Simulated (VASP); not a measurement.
Runs of VASP 6.6.1 on MgSe. The structure is tetragonal, space group I4/mmm (No. 139). Conventional cell: a = 3.662 Å, b = 3.662 Å, c = 5.730 Å, α = 90.00°, β = 90.00°, γ = 90.00°. Mg (site symmetry 4/mmm) is surrounded by 6 Se at 2.59 to 2.86 Å. Around Se (site symmetry 4/mmm) lie 6 Mg at 2.59 to 2.86 Å. The cell comes from a database or a generator and needn't be the stable form of this composition.

```tsv
cell	gap on the mesh (eV)	pressure (GPa)
biaxial strain in the a-b plane, c and atoms relaxed: -2.0 %	1.66	1.8
I4/mmm, 19.2 Å³/atom	1.57	(b)
biaxial strain in the a-b plane, c and atoms relaxed: -4.0 %	1.60	(a)
I4/mmm, 22.1 Å³/atom	1.44	-2.8
```

Alike in all rows: task single point; level PBE; potentials or basis VASP PAW PBE potentials, release 64 (Mg, Se); no spin polarisation; k mesh 8 × 8 × 6; cutoff (eV) 520; smearing gaussian 0.02 eV.

Q: Fill in the values left out.

A: (a) 4.4; (b) 7.5.

A k mesh can miss the band edges, and the runs leave out spin-orbit coupling on Se.

Run times: 4 timed runs behind this (PBE single point; inputs of 4 atoms) needed 33 to 40 s of wall time each, on one MPI rank of Intel Xeon Platinum 8488C (Sapphire Rapids). Launch command: `mpirun -np 1 vasp_std > vasp.out`. The hosts were shared, so the times are rough.
